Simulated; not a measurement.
# HgI2, one structure, two calculations

Cell: a structure deposited in the COD, ions relaxed with PBE at fixed cell.

Space group Cmc2_1 (No. 36); a = 4.7336, b = 7.4083, c = 13.9430 Å.

```csv
site,Wyckoff,site symmetry,x,y,z
Hg,4a,m..,0.5000,0.8484,0.0039
I3,4a,m..,0.5000,0.5891,0.1374
I5,4a,m..,0.5000,0.1076,0.8705
```

One atom of each set is listed; the run and its k-mesh use a cell of 6 atoms with edges of 4.40, 4.40, 13.94 Å.

First run. Method: Kohn–Sham DFT, PBE, plane waves and PAW, scalar-relativistic, 420 eV cutoff, Γ-centred 8×8×3 k-points, Fermi–Dirac smearing 0.01 eV.

```tsv
site	V_zz (10²¹ V/m²)	η
Hg	-40.8	0.06
I3	69.0	0.11
I5	71.4	0.04
```

Second run. The same atoms and settings, except that the functional is r2SCAN and the cutoff is 500 eV.

Question: Given the first result, estimate the second.

Answer: 

| site | V_zz | η | change of V_zz |
| --- | --- | --- | --- |
| Hg | -47.6 | 0.05 | -6.80 |
| I3 | 67.5 | 0.09 | -1.45 |
| I5 | 69.6 | 0.03 | -1.90 |

The largest change of V_zz is on Hg, from -40.8 to -47.6. In per cent, |V_zz| changes by +17 on Hg, -3 to -2 on I (all sites that start above 0.5).

Spin–orbit coupling is left out, which by the program's warning shifts gradients at and beside heavy atoms such as Hg by some per cent, and by up to a factor of two.
For the second run: With these PAW files V_zz is typically within 2 to 3 % of all-electron values, but misses above 10 % occur on I.

Timing: of two timed runs behind this (inputs of 6 atoms), the shorter took 2.5 min of wall time and the longer 3.8 min, on one thread of Arm Neoverse V2. Launch command: `dft run input.yaml --threads 1 --pin off --max-ram 3072MiB --backend cpu --events-out ev --progress --plain --runs-dir out`. The hosts were shared with other jobs. The program was a development build.
